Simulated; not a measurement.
# MnI2 under changes of volume

One of the cells (34.071 Å³/atom); the others are scaled copies at fixed shape and fractional positions:

```
CELL_PARAMETERS angstrom
4.16000 0.00000 0.00000
-2.08000 3.60267 0.00000
0.00000 0.00000 6.82000
ATOMIC_POSITIONS crystal
I 0.66667 0.33333 0.75000
I 0.33333 0.66667 0.25000
Mn 0.00000 0.00000 0.00000
```

```yaml
Program: an electronic-structure code
Functional: PBEsol
Potentials_or_basis: built-in PAW
Cutoff: "420 eV (not typed: the program's choice for these potentials)"
k_mesh: 6 × 6 × 4
Occupations: fermi-dirac, width 0.05 eV
Spin: collinear spin, ferromagnetic start
Starting_moments: "[0.0, 0.0, 4.0] μB"
```

```csv
volume (Å³/atom),energy over the lowest point (meV/atom),pressure (GPa),gap on the mesh (eV),largest force (eV/Å)
32.026,0.00,-0.6,0.87,0.261
32.708,4.21,-1.3,0.96,0.359
33.389,11.20,-1.9,1.03,0.450
34.071,20.64,-2.5,1.10,0.533
34.752,?,?,?,?
35.433,45.82,-3.4,1.22,0.680
36.115,61.07,-3.8,1.28,0.745
```

What does the run at 34.752 Å³/atom give?

Energy over the lowest point 32.28 meV/atom; pressure -3.0 GPa; gap on the mesh 1.17 eV; largest force 0.609 eV/Å.

Worked out: A Birch-Murnaghan fit of order 3 (a polynomial in V^(-2/3)) to the other rows has its minimum at 31.47 Å³/atom, just outside them, with B0 = V·E''(V) = 38 GPa and B' = 4.7 at fixed shape and positions, which overstates the stiffness. It gives 32.27 meV/atom at 34.752 Å³/atom, against the run's 32.28, and -dE/dV = -3.0 GPa, against -3.0. A parabola through the other rows of the gap, of slope 3.14 eV per unit of ln V there, gives 1.16 eV, against the run's 1.17.

Energies are extrapolated to zero smearing.

Caveats: spin-orbit coupling is left out, which moves the levels of the heavy elements; the cell's inner coordinates are idealised or old, which leaves forces on the atoms; this functional lacks dispersion, which binds the layers, so the pressure and a relaxed spacing across them are unreliable; the PAW data sets come from PBE, with cores solved anew for the run's functional, which leaves a small shift of forces and pressure.

A mesh can miss the band edges.

Cost: 7 timed runs behind this (PBEsol single point; inputs of 3 atoms) took 9.7 to 13 s of wall time each (median 11 s), on one thread of Intel Xeon at 2.3 GHz. Launch command: `dft run input.yaml --threads 1 --pin off --max-ram 3584MiB --backend cpu --events-out ev --progress --plain --runs-dir out`. The hosts were shared, so the times are rough. The program was a development build.
